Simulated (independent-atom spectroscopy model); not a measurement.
# Microprobe k-ratios of TlFeSe₂

Material: TlFeSe₂, density 6.741 g/cm³ (from a cell in the Crystallography Open Database). Simulated microprobe data: single-scattering Monte Carlo (8000 tracks, Dirac elastic cross sections, Joy-Luo stopping), k-ratios against notional pure-element standards, absorption on the way out, no fluorescence or Coster-Kronig feeding. H to Be give no line.

Beam 20 keV at normal incidence, take-off angle 40°.

| line | mass share (%) | k-ratio | k / mass fraction | escaping fraction | mean depth (nm) |
| --- | --- | --- | --- | --- | --- |
| Tl Mα | 48.9 | 0.375 | 0.77 | 0.57 | 430 |
| Fe Kα | 13.4 | 0.145 | 1.09 | 0.91 | 360 |
| Se Lα | 37.8 | 0.265 | 0.70 | 0.43 | 450 |

Run: 0.92 s of CPU time on 1 thread of Intel(R) Xeon(R) Processor @ 2.60GHz (shared host), peak memory 0.87 GiB. The time includes the standards where they had not yet been cached.
